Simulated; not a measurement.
**ZrS2 (CdI2 type): zero-pressure volume and bulk modulus with revPBE + D3(BJ)**

Aim: take the cell of ZrS2 (CdI2 type) to zero pressure with revPBE + D3(BJ), then fit an equation of state.

Program: an electronic-structure code. Level of theory: DFT revPBE + D3(BJ), scalar-relativistic, plane waves, PAW. These are calculated values, not measurements.

1 further run of the same task is left out (set aside as unsound or not needed). Runs told in other sessions of the task aren't counted.

## 1. The system as given

Symmetry: P-3m1, No. 164, trigonal system. The conventional cell has a = 3.644 Å, b = 3.644 Å, c = 5.806 Å, α = 90.00°, β = 90.00°, γ = 120.00°. Zr (site symmetry -3m) has 6 S at 2.56 Å in its first shell of neighbours. Around S (site symmetry 3m) lie 3 Zr at 2.56 Å.

Coordinates:

```cif
data_structure
_symmetry_space_group_name_H-M 'P-3m1'
_symmetry_Int_Tables_number 164
_cell_length_a 3.6437
_cell_length_b 3.6437
_cell_length_c 5.8059
_cell_angle_alpha 90.000
_cell_angle_beta 90.000
_cell_angle_gamma 120.000
_cell_volume 66.76
loop_
_atom_site_label
_atom_site_type_symbol
_atom_site_symmetry_multiplicity
_atom_site_Wyckoff_symbol
_atom_site_fract_x
_atom_site_fract_y
_atom_site_fract_z
_atom_site_occupancy
Zr1 Zr 1 a 0.00000 0.00000 0.00000 1
S1 S 2 d 0.33333 0.66667 0.25101 1
```

An earlier run on this cell at PBE gave 2.32 GPa at 22.252 Å³/atom (8×8×4 mesh), mesh gap 0.77 eV.

## 2. At the given cell

Contents of input.yaml:

```yaml
crystal:
  lattice:
    - [3.643748191, 0.0, 0.0]
    - [-1.8218740955, 3.1555784984, 0.0]
    - [0.0, 0.0, 5.8059423572]
  atoms:
    - { symbol: Zr, position: [0.0, 0.0, 0.0] }
    - { symbol: S, position: [0.3333333333, 0.6666666667, 0.2510079396] }
    - { symbol: S, position: [0.6666666667, 0.3333333333, 0.7489920604] }
basis:
  ecutwfc: 420
  ecutrho_ratio: 4
kpoints:
  mp_grid: { grid: [8, 8, 4] }
hamiltonian:
  xc: revpbe
  dispersion: d3bj
scf:
  occupations: { method: gaussian, width: 0.05 }
output:
  forces: true
  stress: true
  eigenvalues: true
relax:
  f_tol: 0.02
  max_steps: 40
  cell: { stress_tol: 0.2, fix: [volume] }
```

Command:

```console
> dft run input.yaml --threads 4 --pin off --max-ram 8192MiB --backend cpu --events-out ev --progress --plain --runs-dir out
```

The runs that follow: A step to a new volume; A step to a new volume; A step to a new volume; A step to a new volume; Volume × 0.98 of the new zero; Volume × 1.02 of the new zero; Volume × 0.96 of the new zero; Volume × 1.04 of the new zero.

Before running it: what results should come out? Wanted: V0; B0; gap on the mesh; dispersion energy.

The runs gave:

| quantity | value |
| --- | --- |
| V0 | 20.981 Å³/atom |
| B0 | 45 GPa |
| gap on the mesh | 0.47 eV |
| dispersion energy | -731 meV/atom |
| time in all | 27 s |

In words: revPBE + D3(BJ) puts the minimum at 20.98 Å³/atom, -5.7 % from the cell given, which stood at 2.3 GPa under PBE, with a bulk modulus of 45 GPa. Against the measured lattice constant a of ZrS2, 3.663 Å (quoted in “High temperature equilibrium of 3D and 2D chalcogenide perovskites”, 2022, arxiv:2212.01429), the calculated 3.608 Å is off by -1.5 %. The calculation is for 0 K without zero-point motion. The PAW datasets were made for PBE.

**Sources of the measured values.**

Rietveld refinement of X-ray data from a commercial powder at ambient conditions gives c = 5.833 ± 0.002 Å and a cell volume of 67.676 ± 0.006 Å³ [1]. The c axis spans the van der Waals gap, so it tests the treatment of dispersion most directly.

The bulk modulus is 32.7 ± 8.8 GPa, from a third-order Birch-Murnaghan fit to room-temperature diffraction on powder compressed without a pressure medium [1]. With an uncertainty of about a quarter and non-hydrostatic stress, it is only a loose check.

Raman scattering from the powder at ambient conditions places the in-plane Eg mode at 248.8 cm⁻¹ and the out-of-plane A1g mode at 332.7 cm⁻¹ [1]. A broad peak lies close to A1g, and the source explains it by an anharmonic effect involving acoustic phonons [1].

Ellipsometry on a bulk crystal with a native oxide layer shows peaks in the in-plane ε₂ near 2.5 and 2.9 eV, tentatively assigned to excitons [2]. They are better compared with a calculated absorption spectrum that includes electron-hole interaction than with a band gap.

Under pressure, the trigonal phase transforms to a Pmm2 phase at 5.5 GPa without a medium, by diffraction, and the transition appears at 5.4 GPa in methanol-ethanol, by Raman scattering [1]. Earlier work in inert gas, quoted in [1], found a monoclinic structure at 3.0 GPa. The source attributes the different pathway to deviatoric stress [1]. Since the Pmm2 phase survives decompression [1], its onset pressure need not match a calculated enthalpy crossing.

Sources

[1] "Deviatoric stress-induced metallization, layer reconstruction and collapse of van der Waals bonded zirconium disulfide" (2024, doi:10.1038/s42004-024-01223-1)
[2] "Near-infrared optical properties and proposed phase-change usefulness of transition metal disulfides" (2019, arXiv:1905.09740)

“High temperature equilibrium of 3D and 2D chalcogenide perovskites”, 2022, arxiv:2212.01429 quotes, for a bulk crystal of ZrS2: lattice constant a 3.663 Å.

Cost: 10 of the runs behind this (inputs of 3 atoms) took 1.7 to 3.5 s of wall time each (median 3.2 s), on 4 threads of Arm Neoverse V1. For example: PBE fixed-volume relaxation, 3.5 s. The hosts were shared, so the times are rough. The program was a development build.
